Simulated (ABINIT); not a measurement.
A run of ABINIT 10.8.3 (patched build) is set up as follows.

The input run.abi:

```
# Datasets: one volume each
ndtset 7
getwfk -1
scalecart1 3*0.9795861087
scalecart2 3*0.9864848297
scalecart3 3*0.9932883884
scalecart4 3*1.0000000000
scalecart5 3*1.0066227096
scalecart6 3*1.0131594038
scalecart7 3*1.0196128224

# Pseudopotentials
pp_dirpath "./"
pseudos "Ti.GGA_PBE-JTH.xml, O.GGA_PBE-JTH.xml"

# Structure
acell 3*1.0
rprim
     5.5168664482     0.0000000000     0.0000000000
    -2.7584332241     4.7777464934     0.0000000000
     0.0000000000     0.0000000000     8.9062792254
ntypat 2
znucl 22 8
natom 3
typat 1 1 2
xred
     0.3333333333     0.6666666667     0.7212600000
     0.6666666667     0.3333333333     0.2787400000
     0.0000000000     0.0000000000     0.0000000000

# Plane-wave basis
ecut 23.0
pawecutdg 45.0

# k points
kptopt 1
ngkpt 10 10 6
nshiftk 1
shiftk 0.0 0.0 0.0

# Exchange and correlation
ixc 11

# Bands and occupations
nband 19
occopt 3
tsmear 0.00183747

# SCF cycle
nstep 100
tolvrs 1.0e-9

# Output
iomode 3
prtwf 1
prtden 0
prteig 0
prtebands 0
enunit 2
```

Potentials or basis: JTH PAW PBE v2.0.

Launch:

```sh
$ abinit run.abi > log 2>&1
```

(1) What does it give for the equilibrium volume?

(2) Estimate the bulk modulus at fixed shape and positions.

Results:

(1) 12.31 Å³/atom (rough: see the caveat).

(2) 182 GPa (rough).

Caveat: pressures at fixed basis lie under the slope of the energies; the minimum lies near or beyond the end of the volumes run; the cell was scaled at fixed shape and fractional positions, which overstates the stiffness of a crystal with free parameters, most of all of layers and chains.

The PBE equation of state behind this (3 atoms in its input) needed 6 min on one thread of Arm Neoverse V1. The host was shared with other jobs.
